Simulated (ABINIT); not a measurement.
Input of an ABINIT 10.8.3 (patched build) run:

File run.abi:

```
# Pseudopotentials
pp_dirpath "./"
pseudos "Co_ONCV_PBE-1.2.upf, Ti_ONCV_PBE-1.2.upf"

# Structure
acell 3*1.0 Angstrom
rprim
     3.5710000000     0.0000000000     0.0000000000
     0.0000000000     3.5710000000     0.0000000000
     0.0000000000     0.0000000000     3.5710000000
ntypat 2
znucl 27 22
natom 4
typat 1 1 1 2
xred
     0.5000000000     0.5000000000     0.0000000000
     0.5000000000     0.0000000000     0.5000000000
     0.0000000000     0.5000000000     0.5000000000
     0.0000000000     0.0000000000     0.0000000000

# Plane-wave basis
ecut 30.0

# k points
kptopt 1
ngkpt 5 5 5
nshiftk 1
shiftk 0.0 0.0 0.0

# Exchange and correlation
ixc 11

# Bands and occupations
nband 40
occopt 3
tsmear 0.05 eV

# Spin
nsppol 2
spinat
     0.0000000000     0.0000000000     2.0000000000
     0.0000000000     0.0000000000     2.0000000000
     0.0000000000     0.0000000000     2.0000000000
     0.0000000000     0.0000000000     1.0000000000

# SCF cycle
nstep 100
tolvrs 1.0e-10

# Output
iomode 3
prtwf 0
prtden 0
prteig 0
prtebands 0
prtvol 2
```

Potentials or basis: SG15 NC PBE v1.2.

Launch:

```bash
$ abinit run.abi > log 2>&1
```

Q: What does it give for the band gap on the k mesh?

A: None (metal or under the smearing width).

Q: Estimate the pressure.

A: 6.3 GPa.

Q: Estimate the net moment.

A: 2.42 μB per cell.

Q: Predict the site moments.

A: Co +1.06; Ti -0.40 μB.

Caveat: small starting moments can end in a higher magnetic state in this program.

Timing: a run of the PBE single point behind this (4 atoms in its input) took 1.8 min of wall time on one thread of Arm Neoverse V1. The host was shared with other jobs, which can slow a run.
